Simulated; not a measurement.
## GePd: do energies and stresses tell the same story?

Method: DFT PBE, scalar-relativistic, plane waves, PAW.

Plane waves to 420 eV, a k mesh through Γ of 6×10×6 on the computed 8-atom cell and Gaussian smearing (0.10 eV); no spin polarisation.

Relaxed cell: Pnma, a = 5.874 Å, b = 3.558 Å, c = 6.346 Å, α = 90.00°, β = 90.00°, γ = 90.00°, 8 atoms in the primitive cell. Whether it is the stable form of this composition wasn't checked.

Energies at zero smearing and pressures from the stress tensor, at volumes with shape and atoms relaxed:
```tsv
V (Å³/atom)	E − E(first) (meV/atom)	P (GPa)
14.590	0.00	21.77
15.087	-56.26	14.76
15.584	-92.66	8.89
16.082	-112.42	4.05
16.579	-118.47	0.00
17.076	-113.08	-3.35
17.574	-98.24	-6.09
18.237	-66.72	-8.97
```

Q: Check P = −dE/dV between neighbouring volumes, and get the bulk modulus from the pressures alone.

A: With 1 eV/Å³ = 160.2 GPa:
```json
{"middle V (Å³/atom)": "14.838", "−ΔE/ΔV (GPa)": "18.124", "mean P (GPa)": "18.266"}
{"middle V (Å³/atom)": "15.336", "−ΔE/ΔV (GPa)": "11.726", "mean P (GPa)": "11.827"}
{"middle V (Å³/atom)": "15.833", "−ΔE/ΔV (GPa)": "6.364", "mean P (GPa)": "6.469"}
{"middle V (Å³/atom)": "16.330", "−ΔE/ΔV (GPa)": "1.950", "mean P (GPa)": "2.026"}
{"middle V (Å³/atom)": "16.828", "−ΔE/ΔV (GPa)": "-1.738", "mean P (GPa)": "-1.672"}
{"middle V (Å³/atom)": "17.325", "−ΔE/ΔV (GPa)": "-4.781", "mean P (GPa)": "-4.720"}
{"middle V (Å³/atom)": "17.905", "−ΔE/ΔV (GPa)": "-7.616", "mean P (GPa)": "-7.529"}
```

The two differ by 0.14 GPa at most. The mean of two end pressures misses the average over a step by about ΔV² P″/12, up to 0.11 GPa here; with that taken off 0.03 GPa remains, from the smearing term (the stress is the derivative of the free energy), the finite cutoff, the mesh or the relaxation's tolerance. Around V = 16.579 Å³/atom, the two neighbours give B = −V ΔP/ΔV = 16.579 × 7.40 / 0.995 = 123.3 GPa, against B0 = 121.9 GPa from the Birch–Murnaghan fit of the energies.

Cost: 9 runs of about 32 core-minutes in all, on Arm Neoverse V2 (shared hosts).